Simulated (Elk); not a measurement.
## TbCd: Fourier components of the all-electron density

```xyz
2
Lattice="3.7340 0.0000 0.0000 0.0000 3.7340 0.0000 0.0000 0.0000 3.7340" Properties=species:S:1:pos:R:3 pbc="T T T"
Tb    0.0000    0.0000    0.0000
Cd    1.8670    1.8670    1.8670
```

Atom numbers follow the list: Tb1, Cd2.

The conventional cell has a = 3.734 Å, b = 3.734 Å, c = 3.734 Å, α = 90.00°, β = 90.00°, γ = 90.00°. Tb (atom 1) has 8 Cd at 3.23 Å as nearest neighbours. Cd (atom 2) is surrounded by 8 Tb at 3.23 Å.

The geometry is COD entry 1524580, unchecked; take it as a test cell.

Where the f shell is localised, expect the real compound to differ from this run without U.

Runs of this kind can end on a higher state of the open shell or of the magnetic order, so this needn't be the ground state of the method.

No spin–orbit coupling, which matters for the heavy atoms here.

All numbers below come from DFT, PBE, all-electron APW+lo, Dirac cores, scalar-relativistic bands (Elk 11.2.3 with local patches).

Settings: a Γ-centred 9×9×9 k mesh, Fermi–Dirac smearing of 0.0816 eV, R·Kmax = 8 on the mean sphere radius, lmax = 10, spin-polarised from start moments Tb1 up, ending with a cell moment of 6.04 μB; no run of a second program bears this one out, and levels, gaps and moments can depend on Elk's basis and start.

|F| is in electrons for the cell listed above (2 atoms), for atoms at rest (no thermal factor, no anomalous dispersion); h k l refer to that cell's reciprocal vectors, one member of each set of equal d and |F|.

| h k l | count | d (Å) | sin θ/λ (1/Å) | F modulus (e) |
| --- | --- | --- | --- | --- |
| 1 0 0 | 6 | 3.7340 | 0.134 | 15.38 |
| 1 -1 0 | 12 | 2.6403 | 0.189 | ? |
| 1 1 1 | 8 | 2.1558 | 0.232 | 14.69 |
| 0 0 2 | 6 | 1.8670 | 0.268 | ? |
| 1 2 0 | 24 | 1.6699 | 0.299 | 13.79 |
| 1 -2 1 | 24 | 1.5244 | 0.328 | 77.02 |
| 0 2 -2 | 12 | 1.3202 | 0.379 | 71.65 |
| 0 3 0 | 6 | 1.2447 | 0.402 | 12.53 |
| 1 -2 2 | 24 | 1.2447 | 0.402 | 12.57 |
| 3 1 0 | 24 | 1.1808 | 0.423 | 67.38 |
| 1 -3 1 | 24 | 1.1258 | 0.444 | 12.05 |
| 2 -2 -2 | 8 | 1.0779 | 0.464 | ? |

(1) Fill in the row 1 -1 0.

(2) Fill in the row 2 -2 -2.

(3) Fill in the row 0 0 2.

(4) What is F(000)?

## Answers

(1) |F| = 93.77 e.

(2) |F| = 63.94 e.

(3) |F| = 83.95 e.

(4) The number of electrons in the cell, 113.

Cost: the Elk run behind this (2 atoms in its input) took 6.2 min of wall time on one thread of Arm Neoverse N1. Launch command: `OMP_NUM_THREADS=1 elk`. The host was shared with other jobs.
